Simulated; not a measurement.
The computed numbers are results of PBE, scalar-relativistic (no spin polarisation) in a plane-wave PAW code at 420 eV, 6×4×4 k-mesh, Gaussian smearing of 0.05 eV; PAW files: the program's generated set soft_2.

The calculation on XAs2, where X is one element, gave:

* Space group: P2_1/c (No. 14)
* Conventional cell: a = 4.249 Å, b = 6.973 Å, c = 10.772 Å, α = 90.00°, β = 106.94°, γ = 90.00°
* Volume: 25.44 Å³/atom
* Band gap: 0.16 eV
* Smallest direct gap: 0.79 eV
* f electrons (orthogonalised atomic orbitals): X 0.22
* Formation energy from the elements (0 K, uncorrected): -1.06 eV/atom
* Bulk modulus (Birch–Murnaghan): 60 GPa

Sites: As on 4e, As on 4e, X on 4e.

Which element is X?
A. Ce
B. Ba
C. Cs
D. La

D. X is La, so the compound is LaAs2.

The chain of runs began from a structure of the Materials Project database, expanded in volume; all values here are this work's own. Such entries can be computed or ordered models and not known phases.

No spin–orbit coupling, a notable omission for heavy elements.

Wall-clock times with 12 atoms in the input, where recorded: PBE fixed-volume relaxation (7 runs), 84 s to 1.8 min each; PBE single point, 2.1 min. They ran on 4 threads of Arm Neoverse V2. This isn't a like-for-like benchmark. The hosts were shared, so the times are rough. The program was a development build.
